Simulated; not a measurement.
ScHg: moving Sc off its site

ScHg, Pm-3m, a = 3.480 Å (as given, not relaxed at this level: -0.9 GPa). The structure is a COD entry; whether it is the stable form wasn't checked. The program: PBEsol, PAW, 420 eV, Γ-centred 14×14×14 mesh on 2 atoms, Gaussian smearing 0.15 eV; no spin polarisation.

```xyz
2
Lattice="3.4800 0.0000 0.0000 0.0000 3.4800 0.0000 0.0000 0.0000 3.4800" Properties=species:S:1:pos:R:3 pbc="T T T"
Sc    1.7400    1.7400    1.7400
Hg    0.0000    0.0000    0.0000
```

Atom 1 (Sc) moves by x along the unit vector (0.707, 0.707, 0.000), with its periodic images; all else is held. y is the free energy of the cell over the start, F the force along the path summed over the moved atoms. Symmetry makes y even in x.

```
 x (Å) y (meV) F (eV/Å)
-0.200    55.21      0.57
-0.100    13.46      0.27
 0.000     0.00      0.00
 0.025     0.83     -0.07
 0.050     3.34     -0.13
 0.075     7.55     -0.20
 0.125    21.14     -0.34
 0.150    30.61     -0.42
 0.175        ?         ?
```

Problem. Fit y = c2 x² + c4 x⁴ to the energies of the other rows, give the force constant, and predict energy and force of the missing row.

Solution. Least squares on the rows shown. y = 1335.1 x² + 1128.8 x⁴. The force constant is 2 c2 = 2.67 eV/Å² (for all images moving together, not for a lone atom). With two atoms in a cubic cell this is the optical mode at Γ (in a metal it hangs on mesh and smearing): ω = 521.5 √(2 c2/μ) = 141 cm⁻¹ for μ = 36.73 u. The force −dy/dx at the missing row is -0.49 eV/Å (computed -0.49). At x = 0.175 the fit asked for gives 41.95 meV. The run gave 41.94 meV, so the fit is 0.01 meV too high, a small miss on the scale of the series.

Spin–orbit coupling is left out, which can shift energies with elements as heavy as these.

Cost: 9 of the runs behind this (PBEsol single point; inputs of 2 atoms) took 4.5 to 42 s of wall time each (median 29 s), on one thread of Arm Neoverse V1. Launch command: `dft run input.yaml --threads 1 --pin off --max-ram 2560MiB --backend cpu --events-out ev --progress --plain --runs-dir out`. The hosts were shared, so the times are rough. The program was a development build.
